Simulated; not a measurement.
How far is PAW off for LaSb?

```
La Sb
1.0
     4.17050    0.00000    0.00000
     0.00000    4.17050    0.00000
     0.00000    0.00000    3.50371
La Sb
1 1
Direct
  0.00000 0.00000 0.00000
  0.50000 0.50000 0.50000
```

Atoms are numbered in the order listed.

The conventional cell has a = 4.170 Å, b = 4.170 Å, c = 3.504 Å, α = 90.00°, β = 90.00°, γ = 90.00°. La (atom 1) is surrounded by 8 Sb at 3.43 Å and 2 La at 3.50 Å. Sb (atom 2) has 8 La at 3.43 Å and 2 Sb at 3.50 Å as nearest neighbours.

The cell is the one relaxed in the Materials Project (mp-10177), not relaxed further here; entries there can be hypothetical.

No spin–orbit coupling, which matters for the heavy atoms here.

Levels of theory: DFT, r2SCAN, PAW with the program's default frozen-core files, scalar-relativistic; DFT, r2SCAN, all-electron LAPW, scalar-relativistic.

For PAW: a Γ-centred 9×9×10 k mesh, Fermi–Dirac smearing of 0.08 eV, cutoff 500 eV, no spin polarisation; the PAW files were made with PBE, and the program remakes their frozen cores for this functional. LAPW targets a basis error of 1 meV/atom. The runs share mesh, smearing and spin set-up. Plane-wave (PAW) pressures include the program's estimate of the Pulay term.

Stress and pressure are positive in compression.

Levels count from the Fermi level.

PAW results:

```tsv
quantity	PAW
pressure (GPa)	0.11
stress xx (GPa)	0.66
stress zz (GPa)	-0.99
highest filled level at X (eV)	-0.402
lowest empty level at X (eV)	0.817
highest filled level at Γ (eV)	-0.780
lowest empty level at Γ (eV)	1.337
highest filled level at M (eV)	-0.661
lowest empty level at M (eV)	1.400
```

Problem. What does all-electron LAPW give for the same quantities?

Solution. 
```
                      quantity    LAPW
                pressure (GPa)    0.14
               stress xx (GPa)    0.70
               stress zz (GPa)   -0.97
highest filled level at X (eV)  -0.404
  lowest empty level at X (eV)   0.817
highest filled level at Γ (eV)  -0.778
  lowest empty level at Γ (eV)   1.353
highest filled level at M (eV)  -0.662
  lowest empty level at M (eV)   1.422
```

Run times: of two timed runs behind this (inputs of 2 atoms), the shorter took 32 s of wall time and the longer 41 s, on one thread (processor not recorded). The program was a development build.
